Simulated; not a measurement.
## Compressing RuSb$_{2}$: a fit and a missing row

RuSb$_{2}$, Pnnm, a = 5.957 Å, b = 6.664 Å, c = 3.176 Å. The structure is a COD entry; whether it is the stable form wasn't checked. The program: PBEsol, PAW, 420 eV, Γ-centred 6×6×12 mesh on 6 atoms, Gaussian smearing 0.10 eV; no spin polarisation. Shape and atoms are relaxed at each volume; pressure is positive in compression.

```
V (Å³/atom) P (GPa)
     18.491        ?
     19.121    15.31
     19.751     9.29
     20.382     4.24
     21.012    -0.01
     21.642    -3.54
     22.273    -6.51
     23.113    -9.71
```

Take V0 = 21.012 Å³/atom, count pressures from its P0 = -0.01 GPa, fit the third-order Birch–Murnaghan form to the other rows, and predict the missing pressure.

With the Eulerian strain f = ½[(V0/V)^(2/3) − 1] and y = (P − P0)/[3f(1 + 2f)^(5/2)], the form is the line y = B0 + 1.5 B0 (B0′ − 4) f. Rows (f, y): 0.03244, 134.5; 0.02106, 132.8; 0.01025, 131.4; -0.00975, 126.8; -0.01905, 125.3; -0.03078, 123.1. Means f = 0.0006950, y = 128.98; Σ(Δf)² = 0.003003, ΣΔfΔy = 0.5567; the slope is their ratio. y = 128.9 + 185.3 f GPa, so B0 = 128.9 GPa and B0′ = 4 + 2 × (185.3)/(3 × 128.9) = 4.96. At V = 18.491, f = 0.04447, y = 137.14 and P = 22.63 GPa. The run gave 22.48 GPa, so the fit is 0.15 GPa too high, a small miss on the scale of the series.

Wall times with 6 atoms in the input, where recorded: PBEsol fixed-volume relaxation (7 runs), 71 to 95 s each on 2 threads of Intel Xeon Platinum 8259CL (Skylake/Cascade Lake); PBEsol cell relaxation, 1.9 min on one thread of Arm Neoverse V2. The times give a sense of scale, and aren't a controlled comparison. The hosts were shared, and the program was a development build.
